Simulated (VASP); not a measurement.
# LaSbTe (P4/nmm) in VASP: reference runs, part 2 of 2

VASP 6.6.1. The steps go on from the part before.

## (4) Equation of state, PBE, 29.67 Å³/atom (volume scaled by 0.94)

Input file INCAR:

```
PREC = Accurate ; ENCUT = 520
EDIFF = 1E-7 ; ISMEAR = -1
SIGMA = 0.05 ; LREAL = False
LASPH = True ; NELM = 80
ALGO = Normal ; ISIF = 2
LWAVE = False ; LCHARG = False
GGA = PE ; NBANDS = 31
```

Input file KPOINTS:

```
regular mesh
0
Gamma
  6 6 3
```

Input file POSCAR:

```
LaSbTe
1.0
    4.3198459435      0.0000000000      0.0000000000
    0.0000000000      4.3198459435      0.0000000000
    0.0000000000      0.0000000000      9.5411463447
La Te Sb
2 2 2
Direct
    0.5000000000      0.0000000000      0.2776791800
    0.0000000000      0.5000000000      0.7223208200
    0.5000000000      0.0000000000      0.6274666200
    0.0000000000      0.5000000000      0.3725333800
    0.5000000000      0.5000000000      0.0000000000
    0.0000000000      0.0000000000      0.0000000000
```

Launch:

```sh
$ cat potpaw_PBE.64/La/POTCAR potpaw_PBE.64/Te/POTCAR potpaw_PBE.64/Sb/POTCAR > POTCAR
$ mpirun -np 1 vasp_std > vasp.out
```

Run time: 2.2 min. Hardware: 1 thread of Intel Xeon Platinum 8259CL at 2.50GHz (Skylake/Cascade Lake), shared host; peak memory 0.33 GiB.

It converged, with:

| Item | Value |
| --- | --- |
| Free energy | -31.9245 eV |
| Pressure | 3.9 GPa |
| Largest force | 0.091 eV/Å |
| Band gap on the k mesh | none (metal or under the smearing width) |

## (5) Equation of state, PBE, 30.31 Å³/atom (volume scaled by 0.96)

Input file INCAR:

```
ALGO = Normal ; EDIFF = 1E-7
ENCUT = 520 ; GGA = PE
ISIF = 2 ; ISMEAR = -1
LASPH = T ; LCHARG = F
LREAL = F ; LWAVE = F
NBANDS = 31 ; NELM = 100
PREC = Accurate ; SIGMA = 0.05
```

Input file KPOINTS:

```
k-points
0
Gamma
  6 6 3
```

POSCAR: that of step 4 with these lines changed.

```diff
@@ -2,5 +2,5 @@
 1.0
-    4.3198459435      0.0000000000      0.0000000000
-    0.0000000000      4.3198459435      0.0000000000
-    0.0000000000      0.0000000000      9.5411463447
+    4.3502683961      0.0000000000      0.0000000000
+    0.0000000000      4.3502683961      0.0000000000
+    0.0000000000      0.0000000000      9.6083397300
 La Te Sb
```

Launch:

```sh
$ cat potpaw_PBE.64/La/POTCAR potpaw_PBE.64/Te/POTCAR potpaw_PBE.64/Sb/POTCAR > POTCAR
$ mpirun -np 1 vasp_std > vasp.out
```

It took 2.2 min on 1 thread of Intel Xeon Platinum 8259CL at 2.50GHz (Skylake/Cascade Lake), shared host; peak memory 0.33 GiB.

It converged, with:

```yaml
Free_energy: -31.9990 eV
Pressure: 2.4 GPa
Largest_force: 0.071 eV/Å
Band_gap_on_the_k_mesh: none (metal or under the smearing width)
```

## (6) Equation of state, PBE, 30.94 Å³/atom (volume scaled by 0.98)

Input file INCAR:

```
  PREC = Accurate
  ENCUT = 520
  EDIFF = 1E-7
  ISMEAR = -1
  SIGMA = 0.05
  LREAL = False
  LASPH = True
  NELM = 60
  ALGO = Normal
  ISIF = 2
  LWAVE = False
  LCHARG = False
  GGA = PE
  NBANDS = 31
```

Input file KPOINTS:

```
regular mesh
0
Gamma
  6 6 3
```

POSCAR: that of step 5 with these lines changed.

```diff
@@ -2,5 +2,5 @@
 1.0
-    4.3502683961      0.0000000000      0.0000000000
-    0.0000000000      4.3502683961      0.0000000000
-    0.0000000000      0.0000000000      9.6083397300
+    4.3802711952      0.0000000000      0.0000000000
+    0.0000000000      4.3802711952      0.0000000000
+    0.0000000000      0.0000000000      9.6746062360
 La Te Sb
```

Potentials or basis: VASP PAW PBE potentials, release 64 (La, Te, Sb).

Launch:

```sh
$ cat potpaw_PBE.64/La/POTCAR potpaw_PBE.64/Te/POTCAR potpaw_PBE.64/Sb/POTCAR > POTCAR
$ mpirun -np 1 vasp_std > vasp.out
```

It took 4.5 min on 1 thread of Intel Xeon Platinum 8259CL at 2.50GHz (Skylake/Cascade Lake), shared host; peak memory 0.38 GiB.

It converged, with:

```
Free energy            : -32.0407 eV
Pressure               : 1.1 GPa
Largest force          : 0.051 eV/Å
Band gap on the k mesh : none (metal or under the smearing width)
```

## (7) Equation of state, PBE, 32.20 Å³/atom (volume scaled by 1.02)

Input file INCAR:

```
SYSTEM = LaSbTe
ALGO = Normal
EDIFF = 1E-7
ENCUT = 520
GGA = PE
ISIF = 2
ISMEAR = -1
LASPH = .True.
LCHARG = .False.
LREAL = .False.
LWAVE = .False.
NBANDS = 31
NELM = 80
PREC = Accurate
SIGMA = 0.05
```

Input file KPOINTS:

```
k-points
0
Gamma
  6 6 3
  0 0 0
```

POSCAR: that of step 6 with these lines changed.

```diff
@@ -2,5 +2,5 @@
 1.0
-    4.3802711952      0.0000000000      0.0000000000
-    0.0000000000      4.3802711952      0.0000000000
-    0.0000000000      0.0000000000      9.6746062360
+    4.4390737984      0.0000000000      0.0000000000
+    0.0000000000      4.4390737984      0.0000000000
+    0.0000000000      0.0000000000      9.8044822200
 La Te Sb
```

Launch:

```sh
$ cat potpaw_PBE.64/La/POTCAR potpaw_PBE.64/Te/POTCAR potpaw_PBE.64/Sb/POTCAR > POTCAR
$ mpirun -np 1 vasp_std > vasp.out
```

Run time: 5.4 min. Hardware: 1 thread of Intel Xeon Platinum 8259CL at 2.50GHz (Skylake/Cascade Lake), shared host; peak memory 0.39 GiB.

The run converged. Its results:

* Free energy: -32.0386 eV
* Pressure: -1.1 GPa
* Largest force: 0.016 eV/Å
* Band gap on the k mesh: none (metal or under the smearing width)

## (8) Equation of state, PBE, 32.83 Å³/atom (volume scaled by 1.04)

Input file INCAR:

```
SYSTEM = LaSbTe
ALGO = Normal
EDIFF = 1E-7
ENCUT = 520
GGA = PE
ISIF = 2
ISMEAR = -1
LASPH = .TRUE.
LCHARG = .FALSE.
LREAL = .FALSE.
LWAVE = .FALSE.
NBANDS = 31
NELM = 60
PREC = Accurate
SIGMA = 0.05
```

Input file KPOINTS:

```
k-points
0
G
  6 6 3
  0 0 0
```

POSCAR: that of step 7 with these lines changed.

```diff
@@ -2,5 +2,5 @@
 1.0
-    4.4390737984      0.0000000000      0.0000000000
-    0.0000000000      4.4390737984      0.0000000000
-    0.0000000000      0.0000000000      9.8044822200
+    4.4678997606      0.0000000000      0.0000000000
+    0.0000000000      4.4678997606      0.0000000000
+    0.0000000000      0.0000000000      9.8681494729
 La Te Sb
```

Launch:

```sh
$ cat potpaw_PBE.64/La/POTCAR potpaw_PBE.64/Te/POTCAR potpaw_PBE.64/Sb/POTCAR > POTCAR
$ mpirun -np 1 vasp_std > vasp.out
```

Run time: 5.8 min. Hardware: 1 thread of Intel Xeon Platinum 8259CL at 2.50GHz (Skylake/Cascade Lake), shared host; peak memory 0.39 GiB.

It converged, with:

- Free energy: -32.0005 eV
- Pressure: -2.1 GPa
- Largest force: 0.022 eV/Å
- Band gap on the k mesh: none (metal or under the smearing width)

## (9) Equation of state, PBE, 33.46 Å³/atom (volume scaled by 1.06)

Input file INCAR:

```
  PREC = Accurate
  ENCUT = 520
  EDIFF = 1E-7
  ISMEAR = -1
  SIGMA = 0.05
  LREAL = False
  LASPH = True
  NELM = 100
  ALGO = Normal
  ISIF = 2
  LWAVE = False
  LCHARG = False
  GGA = PE
  NBANDS = 31
```

Input file KPOINTS:

```
Automatic mesh
0
Gamma
  6 6 3
```

POSCAR: that of step 8 with these lines changed.

```diff
@@ -2,5 +2,5 @@
 1.0
-    4.4678997606      0.0000000000      0.0000000000
-    0.0000000000      4.4678997606      0.0000000000
-    0.0000000000      0.0000000000      9.8681494729
+    4.4963584882      0.0000000000      0.0000000000
+    0.0000000000      4.4963584882      0.0000000000
+    0.0000000000      0.0000000000      9.9310056228
 La Te Sb
```

Potentials or basis: VASP PAW PBE potentials, release 64 (La, Te, Sb).

Launch:

```sh
$ cat potpaw_PBE.64/La/POTCAR potpaw_PBE.64/Te/POTCAR potpaw_PBE.64/Sb/POTCAR > POTCAR
$ mpirun -np 1 vasp_std > vasp.out
```

Wall time 3.1 min (1 thread of Intel Xeon Platinum 8259CL at 2.50GHz (Skylake/Cascade Lake), shared host); peak memory 0.4 GiB.

It converged, with:

```
Free energy            : -31.9409 eV
Pressure               : -2.9 GPa
Largest force          : 0.038 eV/Å
Band gap on the k mesh : none (metal or under the smearing width)
```

## (10) Equation of state, PBE

This step only gathers the single runs of the series.

What came out:

```yaml
Equilibrium_volume: 31.53 Å³/atom
Bulk_modulus_at_fixed_shape_and_positions: 56 GPa
Pressure_derivative_of_the_bulk_modulus: 4.3
```

Energy against volume, from the lowest point:
| volume (Å³/atom) | energy (meV/atom) |
| --- | --- |
| 29.675 | 21.40 |
| 30.306 | 8.98 |
| 30.937 | 2.03 |
| 31.569 | 0.00 |
| 32.200 | 2.38 |
| 32.832 | 8.73 |
| 33.463 | 18.65 |

Caveat: the cell was scaled at fixed shape and fractional positions, which overstates the stiffness of a crystal with free parameters, most of all of layers and chains. The run has no spin-orbit coupling, so splittings on La, Sb, Te are missing.

## (11) The runs side by side

| task | cell | gap on the mesh (eV) | pressure (GPa) | largest force (eV/Å) |
| --- | --- | --- | --- | --- |
| single point | as given | none | -0.1 | 0.03 |
| single point | atoms moved at random, drawn with an rms of 0.05 Å | none | 0.1 | 0.49 |
| equation of state | as given | - | - | - |

Alike in all rows: level PBE; potentials or basis VASP PAW PBE potentials, release 64 (La, Te, Sb); no spin polarisation; k mesh 6 × 6 × 3; cutoff (eV) 520; smearing fermi-dirac 0.05 eV.

Caveats: the cell was scaled at fixed shape and fractional positions, which overstates the stiffness of a crystal with free parameters, most of all of layers and chains (some runs).

Absolute energies hang on the potentials; compare differences alone.
